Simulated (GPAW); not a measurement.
A calculation with GPAW 26.7.0 of SnSeS (ASE script, structure typed inline):

Contents of run.py:

```python
from ase import Atoms
from ase.dft.bandgap import bandgap
from ase.io import write
from ase.units import Bohr, GPa
from gpaw import GPAW, PW
from gpaw.elf import elf_from_dft_calculation

atoms = Atoms(['Sn', 'Se', 'S'],
              cell=[[3.76020271, 0.0, 0.0],
                    [-1.880101355, 3.2564310702, 0.0],
                    [0.0, 0.0, 6.36402501]],
              scaled_positions=[[0.3333333333, 0.6666666667, 0.00764606],
                                [0.0, 0.0, 0.7577104],
                                [0.6666666667, 0.3333333333, 0.23464454]],
              pbc=True)

calc = GPAW(mode=PW(600),
            xc='PBE',
            kpts={'size': (8, 8, 4), 'gamma': True},
            occupations={'name': 'fermi-dirac', 'width': 0.05},
            nbands=24,
            convergence={'density': 1e-05, 'energy': 1e-05},
            maxiter=150,
            txt='gpaw.txt')
atoms.calc = calc
energy = atoms.get_potential_energy()
forces = atoms.get_forces()
stress = atoms.get_stress()
calc.write('gs.gpw')
write('result.traj', atoms)
print(f'Energy: {energy:.6f} eV')
print('Forces (eV/A):')
print(forces.round(4))
print('Stress (GPa):', (stress / GPa).round(3))
print('Fermi level:', round(calc.get_fermi_level(), 4), 'eV')
print(f'Gap: {bandgap(calc)[0]:.4f} eV, direct: {bandgap(calc, direct=True)[0]:.4f} eV')

# fields on the real-space grid
write('density.cube', atoms, data=calc.get_pseudo_density() * Bohr**3)
write('potential.cube', atoms, data=calc.get_electrostatic_potential())
write('elf.cube', atoms, data=elf_from_dft_calculation(calc).data)
```

Potentials or basis: GPAW PAW data sets (gpaw-data 1.2.1), pw.

Run with:

```bash
$ OMP_NUM_THREADS=1 python run.py
```

The cell comes from a database or a generator and needn't be the stable form of this composition.

Write the same calculation in another form: native input, structure from a P1 CIF.

As run:

Contents of run.py:

```python
from ase.io import read
from gpaw import PW
from gpaw.dft import DFT

atoms = read('SnSeS.cif')

dft = DFT(atoms,
          mode=PW(600),
          xc='PBE',
          kpts={'size': (8, 8, 4), 'gamma': True},
          occupations={'name': 'fermi-dirac', 'width': 0.05},
          nbands=24,
          convergence={'density': 1e-05, 'energy': 1e-05},
          maxiter=150,
          txt='gpaw.txt')
print(f'Energy: {dft.calculate_energy():.6f} eV')
print('Forces (eV/A):')
print(dft.calculate_forces().round(4))
print('Stress (eV/A^3):', dft.calculate_stress().round(6))
dft.write_gpw_file('gs.gpw')
```

Contents of SnSeS.cif:

```cif
data_SnSeS
_cell_length_a 3.76020271
_cell_length_b 3.76020271
_cell_length_c 6.36402501
_cell_angle_alpha 90.00000000
_cell_angle_beta 90.00000000
_cell_angle_gamma 120.00000000
_space_group_name_H-M_alt 'P1'
_space_group_name_Hall 'P 1'
_space_group_IT_number 1
loop_
_space_group_symop_operation_xyz
'x,y,z'
loop_
_atom_site_label
_atom_site_type_symbol
_atom_site_symmetry_multiplicity
_atom_site_Wyckoff_symbol
_atom_site_fract_x
_atom_site_fract_y
_atom_site_fract_z
_atom_site_occupancy
Sn1 Sn 1 a 0.3333333333 0.6666666667 0.0076460600 1
Se1 Se 1 a 0.0000000000 0.0000000000 0.7577104000 1
S1 S 1 a 0.6666666667 0.3333333333 0.2346445400 1
```

Potentials or basis: GPAW PAW data sets (gpaw-data 1.2.1), pw.

Run with:

```console
$ OMP_NUM_THREADS=1 python run.py
```

Both were run:

|  | ASE script, structure typed inline | native input, structure from a P1 CIF |
| --- | --- | --- |
| Pressure | 1.7 GPa | 1.7 GPa |
| Largest force | 0.230 eV/Å | 0.230 eV/Å |
| Band gap on the k mesh | 1.01 eV, indirect (least direct gap 1.41 eV) | 1.01 eV, indirect (least direct gap 1.41 eV) |

Keys that steer only the numerical path or the files written may differ.

Caveat: spin-orbit coupling is left out, which moves the levels of the heavy elements; this functional lacks dispersion, which binds the layers, so the pressure and a relaxed spacing across them are unreliable.

Timing: two timed runs behind this (PBE single point; inputs of 3 atoms) needed 48 s of wall time each, on one thread of Arm Neoverse V1. The hosts were shared, so the times are rough.
